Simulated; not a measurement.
**Computed properties of TaRu**

```yaml
crystal:
  lattice:
    - [3.17884, 0.00000, 0.00000]
    - [0.00000, 3.17884, 0.00000]
    - [0.00000, 0.00000, 3.17884]
  atoms:
    - { symbol: Ta, position: [0.50000, 0.50000, 0.50000] }
    - { symbol: Ru, position: [0.00000, 0.00000, 0.00000] }
```

Atom numbers follow the list: Ta1, Ru2.

Conventional cell: a = 3.179 Å, b = 3.179 Å, c = 3.179 Å, α = 90.00°, β = 90.00°, γ = 90.00°. Around Ta (atom 1) lie 8 Ru at 2.75 Å. Around Ru (atom 2) lie 8 Ta at 2.75 Å.

The cell is the one relaxed in the Materials Project (mp-12110), not relaxed further here; entries there can be hypothetical.

Spin polarisation is left out, and whether a magnetic state lies lower isn't shown here.

No spin–orbit coupling, which matters for the heavy atoms here.

All numbers are computed: DFT, r2SCAN, all-electron LAPW, scalar-relativistic; DFT, r2SCAN, PAW with the program's default frozen-core files, scalar-relativistic.

For LAPW: a Γ-centred 11×11×11 k mesh, Fermi–Dirac smearing of 0.03 eV, basis error target 1 meV/atom, no spin polarisation. PAW takes a cutoff of 500 eV at this cell (files made with PBE, cores remade for this functional). The runs share mesh, smearing and spin set-up. Values come from LAPW unless marked.

```yaml
Density_of_states_at_the_Fermi_level_0.2_eV_bin: 3.50 states/eV per cell
Löwdin_charges_with_0.23_e_of_the_cell_spilling_out_of_the_atomic_basis_so_their_sizes_and_signs_hang_on_that_basis: Ta1 0.33, Ru2 -0.10 e
Volume_per_atom: 16.06 Å³
```

(1) Predict this quantity. Bader charges (from the PAW run).

(2) Band gap: what does the calculation give?

(3) Give the computed value. Pressure at this cell.

Answers

(1) Ta1 +1.18, Ru2 -1.18 e.

(2) none: with an odd electron count and no spin polarisation the bands can't all be full, a metal in this set-up (spin order or a larger cell could open a gap).

(3) -5.77 GPa.

Timing: of two timed runs behind this (inputs of 2 atoms), the shorter needed 41 s of wall time and the longer 48 s, on one thread (processor not recorded). Launch command: `dft run input.yaml --threads 1 --pin off --max-ram 2048MiB --backend cpu --events-out ev --progress --plain --runs-dir out`. The program was a development build.
